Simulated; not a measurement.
Simulated. Plane-wave DFT: an element X is put into a periodic supercell of the crystal below and the atoms relax. X is one of the candidates, and is told by the neutral defect's formation energy over the elements (uncorrected), its moments where the run had spin, and its relaxed neighbours, eight at most.

```
cell
1.0
     0.0000    2.1899    2.1899
     2.1899    0.0000    2.1899
     2.1899    2.1899    0.0000
Si C
1 1
Direct
  0.2500 0.2500 0.2500
  0.0000 0.0000 0.0000
```

| quantity | value |
| --- | --- |
| host atoms in supercell | 32 |
| functional | PBE |
| wave cutoff | 420 eV |
| k mesh | 2, 2, 2 |
| k shift | 0.5, 0.5, 0.5 mesh steps |
| gaussian smearing | 0.02 eV |
| start displacement | 0 angstrom |
| electrons started on | no chosen atoms |
| candidate elements | F, Ca, Se, Hf, Pb, Bi |
| found formation energy | 4.994 eV |
| found largest move from host sites | 0.259 angstrom |

```json
{"supercell vector": "A", "supercell times a (host cell vectors)": "1", "supercell times b (host cell vectors)": "1", "supercell times c (host cell vectors)": "-3"}
{"supercell vector": "B", "supercell times a (host cell vectors)": "1", "supercell times b (host cell vectors)": "1", "supercell times c (host cell vectors)": "1"}
{"supercell vector": "C", "supercell times a (host cell vectors)": "1", "supercell times b (host cell vectors)": "-3", "supercell times c (host cell vectors)": "1"}
```

```tsv
change element	change kind	change place a (host cell vectors)	change place b (host cell vectors)	change place c (host cell vectors)
X	on Si	0.25	0.25	0.25
```

| found neighbour element | found neighbour distance (angstrom) |
| --- | --- |
| C | 2.156 |
| C | 2.156 |
| C | 2.156 |
| C | 2.156 |

Question: Which element is X?

Answer: Pb.

Caveats: the atoms kept the symmetry of the start, so a distorted state could lie lower; the supercell is small.

Timing: 4 timed runs behind this (inputs of 2 to 32 atoms) took 1 to 9.4 s of wall time each, on 8 threads of Arm Neoverse V1. Of these: PBE cell relaxation (2 atoms), 1.6 s; PBE single point (32 atoms), 1.8 s; PBE relaxation (32 atoms), 9.4 s. Launch command: `dft run input.yaml --threads 8 --pin off --max-ram 16384MiB --backend cpu --events-out ev --progress --plain --runs-dir out`. This isn't a like-for-like benchmark. The machines were shared, and the program was a development build.
